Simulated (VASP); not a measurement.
# TlBr: forms and broadenings of the independent-particle spectrum

TlBr, Pm-3m (no. 221), 2 atoms in the cell. PBE, independent-particle dielectric function; PAW potentials Tl_d, Br (PBE set).

## Input

INCAR.step1:
```
SYSTEM = TlBr
PREC = Accurate
ENCUT = 280
ISMEAR = 0
SIGMA = 0.02
EDIFF = 1E-8
LASPH = .True.
KPAR = 4
LWAVE = .False.
LCHARG = .False.
LEPSILON = .True.
```

INCAR.step2, as INCAR.step1 but for:
```
- LWAVE = .False.
- LEPSILON = .True.
+ LWAVE = .True.
+ NBANDS = 42
```

INCAR.step3:
```
SYSTEM = TlBr
PREC = Accurate
ENCUT = 280
ISMEAR = 0
SIGMA = 0.02
EDIFF = 1E-7
LASPH = .True.
KPAR = 4
LWAVE = .False.
LCHARG = .False.
LOPTICS = .True.
NBANDS = 42
NEDOS = 2000
CSHIFT = 0.1
ALGO = None
NELM = 1
ISTART = 1
```

INCAR.step4, as INCAR.step3 but for:
```
+ LNABLA = .True.
```

INCAR.step5, as INCAR.step4 but for:
```
- LNABLA = .True.
+ LPEAD = .True.
+ IPEAD = 1
```

INCAR.step6, as INCAR.step5 but for:
```
- IPEAD = 1
+ IPEAD = 2
```

INCAR.step7 changes the same tag again: IPEAD = 4.

INCAR.step8, as INCAR.step7 but for:
```
- CSHIFT = 0.1
- LPEAD = .True.
- IPEAD = 4
+ CSHIFT = 0.3
```

INCAR.step9, as INCAR.step8 but for:
```
- CSHIFT = 0.3
+ CSHIFT = 0.01
```

INCAR.step10 changes the same tag again: CSHIFT = 0.03.

INCAR.step11, as INCAR.step10 but for:
```
- ISMEAR = 0
- CSHIFT = 0.03
+ ISMEAR = -5
+ CSHIFT = 0.1
```

INCAR.step12, as INCAR.step11 but for:
```
- ISMEAR = -5
- SIGMA = 0.02
+ ISMEAR = 0
+ SIGMA = 0.2
```

INCAR.step13, as INCAR.step12 but for:
```
- SIGMA = 0.2
+ SIGMA = 0.02
+ OMEGAMAX = 12
```

INCAR.step14, as INCAR.step13 but for:
```
- OMEGAMAX = 12
+ OMEGAMAX = 60
```

KPOINTS:
```
k-points
0
Gamma
  10 10 10
```

POSCAR:
```
TlBr
1.0
    3.9800000000      0.0000000000      0.0000000000
    0.0000000000      3.9800000000      0.0000000000
    0.0000000000      0.0000000000      3.9800000000
Tl Br
1 1
Direct
    0.0000000000      0.0000000000      0.0000000000
    0.5000000000      0.5000000000      0.5000000000
```

Commands (each step's output is kept before the next begins):
```
cat potpaw_PBE.64/Tl_d/POTCAR potpaw_PBE.64/Br/POTCAR > POTCAR
cp INCAR.step1 INCAR
mpirun -np 4 vasp_std > vasp.out
rm WAVECAR CHG
cp INCAR.step2 INCAR
mpirun -np 4 vasp_std > vasp.out
cp INCAR.step3 INCAR
mpirun -np 4 vasp_std > vasp.out
cp INCAR.step4 INCAR
mpirun -np 4 vasp_std > vasp.out
cp INCAR.step5 INCAR
mpirun -np 4 vasp_std > vasp.out
cp INCAR.step6 INCAR
mpirun -np 4 vasp_std > vasp.out
cp INCAR.step7 INCAR
mpirun -np 4 vasp_std > vasp.out
cp INCAR.step8 INCAR
mpirun -np 4 vasp_std > vasp.out
cp INCAR.step9 INCAR
mpirun -np 4 vasp_std > vasp.out
cp INCAR.step10 INCAR
mpirun -np 4 vasp_std > vasp.out
cp INCAR.step11 INCAR
mpirun -np 4 vasp_std > vasp.out
cp INCAR.step12 INCAR
mpirun -np 4 vasp_std > vasp.out
cp INCAR.step13 INCAR
mpirun -np 4 vasp_std > vasp.out
cp INCAR.step14 INCAR
mpirun -np 4 vasp_std > vasp.out
```

## Result

- Direct gap on the mesh (eV): 1.86
- Gap on the mesh (eV): 1.86
- Bands: 42

One ground state, settings moved in the last step alone:

| Settings | ε at zero frequency | Mean energy of the absorption, weighted by Im ε (eV) | Time (s) |
|---|---|---|---|
| longitudinal form, CSHIFT 0.1 | 6.51 | 6.02 | 3 |
| transversal form (LNABLA) | 6.50 | 6.04 | 3 |
| finite differences (LPEAD), order 1 | 6.36 | 6.08 | 4 |
| finite differences (LPEAD), order 2 | 6.48 | 6.03 | 5 |
| finite differences (LPEAD), order 4 | 6.50 | 6.02 | 6 |
| CSHIFT 0.3 | 6.48 | 6.04 | 3 |
| tetrahedron method | 6.38 | 6.10 | 5 |
| SIGMA 0.2 | 6.51 | 6.02 | 3 |
| OMEGAMAX 12, which cuts the spectrum short | 6.01 | 6.00 | 3 |
| OMEGAMAX 60 | 6.51 | 6.02 | 3 |

The mean energy covers the spectrum up to 12 eV.

On the same mesh, density-functional perturbation theory with local fields gives ε = 6.04.

Limits: Spin-orbit coupling is left out, which can matter with atoms this heavy.

VASP 6.6.1 took 132 s on 4 cores (Intel Xeon Platinum 8259CL @ 2.50GHz (Skylake/Cascade Lake)), a shared host.
